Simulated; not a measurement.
## SnH8N2Cl6 — ³⁵Cl NMR of the central transition

Cell: an entry of the Crystallography Open Database (COD) whose atoms were relaxed with PBE, the cell held.

```
Sn H N Cl
1.0
     0.00000    5.03200    5.03200
     5.03200    0.00000    5.03200
     5.03200    5.03200    0.00000
Sn H N Cl
1 8 2 6
Direct
  0.00000 0.00000 0.00000
  0.30920 0.30920 0.30920
  0.92761 0.69080 0.69080
  0.30920 0.30920 0.07239
  0.69080 0.92761 0.69080
  0.07239 0.30920 0.30920
  0.69080 0.69080 0.69080
  0.30920 0.07239 0.30920
  0.69080 0.69080 0.92761
  0.25000 0.25000 0.25000
  0.75000 0.75000 0.75000
  0.24489 0.75511 0.24489
  0.24489 0.75511 0.75511
  0.75511 0.24489 0.75511
  0.75511 0.24489 0.24489
  0.24489 0.24489 0.75511
  0.75511 0.75511 0.24489
```

Sites (sets of like atoms) are named by element and the number of their first atom in this list.

All values are calculated (DFT, PBE, plane waves and PAW, scalar-relativistic, 420 eV cutoff, Γ-centred 5×5×5 k-points, Fermi–Dirac smearing 0.02 eV), not measured.

³⁵Cl has I = 3/2 and Q = -81.12 mb (Pyykkö 2018); at 18.8 T its Larmor frequency is ν₀ = 78.5 MHz. Only the quadrupole interaction is simulated: positions count from each site's isotropic chemical shift, and shift anisotropy, dipolar and J coupling are left out.

Simulated pattern of one Cl site (static powder, Gaussian broadening 40 kHz):

(offset (kHz), height): (-1283.9, 0), (-1194.7, 93), (-1105.6, 100), (-1016.4, 65), (-927.2, 52), (-838.0, 46), (-748.8, 42), (-659.6, 39), (-570.5, 37), (-481.3, 36), (-392.1, 34), (-302.9, 35), (-213.7, 34), (-124.6, 33), (-35.4, 33), (53.8, 26), (143.0, 28), (232.2, 30), (321.4, 33), (410.5, 37), (499.7, 46), (588.9, 71), (678.1, 66), (767.3, 0)

(1) Which |C_Q| and η does the pattern imply?

## Answers

(1) The pattern spans 1845 kHz before broadening and its centre of gravity is at -354 kHz, which fixes P_Q; the places of the horns and steps fix η. That gives P_Q = 33.4 MHz, |C_Q| = 33.4 MHz and η = 0.00. The sign of C_Q can't be read from the pattern.

An axis of threefold or higher order runs through Cl, so V_zz lies along it and η is zero.

With ν_Q/ν₀ up to 0.21, terms beyond second order are no longer negligible.

Without spin–orbit coupling (the program notes it for Sn) the gradients can shift by some per cent, and by up to a factor of two, as the program warns.

The relaxation (4 steps) took 11 s of wall time (11 s of CPU time) and 0.7 GiB at its peak, on 1 thread of AMD EPYC 9R45 (Zen 5) (x86_64; 90 cores open to the job, memory cap 2.5 GiB, no GPU), a shared host with a load of 0.5 a core.
